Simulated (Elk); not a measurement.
**TiOs with the speed of light scaled**

```yaml
crystal:
  lattice:
    - [3.08000, 0.00000, 0.00000]
    - [0.00000, 3.08000, 0.00000]
    - [0.00000, 0.00000, 3.08000]
  atoms:
    - { symbol: Ti, position: [0.50000, 0.50000, 0.50000] }
    - { symbol: Os, position: [0.00000, 0.00000, 0.00000] }
```

The cell is entry 1537945 of the Crystallography Open Database, unrelaxed.

All numbers are LDA results (with spin–orbit coupling) from Elk 11.2.3 (with local patches), with a Γ-centred 10×10×10 k mesh, Fermi–Dirac smearing of 0.054 eV, R·Kmax = 7.5, lmax = 8, sphere radii Ti 2.21, Os 2.57 bohr, no spin polarisation. Methods: all-electron APW+lo with Dirac cores.

Elk adds spin–orbit coupling in a second variation, which leaves splittings of heavy p states low (gaps of thallium halides came out 0.2 eV above those of Dirac's equation). Elk's basis wasn't converged run by run.

The speed of light is multiplied by the factor in the first column at a fixed cell: 100 is the non-relativistic limit, and factors under 1 make relativity stronger than in nature. Core levels are depths below the Fermi level (valence top where gapped).

| c/c0 | Os 4s (eV) | Os 4p splitting (eV) | sphere electrons − Z, Os |
| --- | --- | --- | --- |
| 1 | 623.9 | 78.60 | -1.303 |
| 1.15 | 594.2 | 55.72 | -1.289 |
| 3 | 529.0 | ? | -1.237 |
| 100 | 519.4 | 0.01 | ? |

(1) What belongs in the row "100", column "sphere electrons − Z, Os"?

(2) What belongs in the row "3", column "Os 4p splitting (eV)"?

(3) One more run gave Os 4s (eV) = 522.8, Os 4p splitting (eV) = 2.48, sphere electrons − Z, Os = -1.230. By which factor was the speed of light scaled?

(4) How does the Os 4p splitting scale with c?

## Answers

(1) -1.226.

(2) 7.01.

(3) 5. The s level of the table deepens steadily as c falls, which places it among the rows.

(4) From c/c0 = 1 to 3 it falls from 78.60 to 7.01 eV, a power of c^-2.20. First-order theory gives c^−2; the excess comes from higher orders in (Z/c)², which pull the p1/2 state in.

Time and hardware: 5 timed runs behind this (inputs of 2 atoms) took 98 s to 1.9 min of wall time each (median 1.8 min), on one thread of Arm Neoverse V2. Launch command: `OMP_NUM_THREADS=1 elk`. The hosts were shared with other jobs.
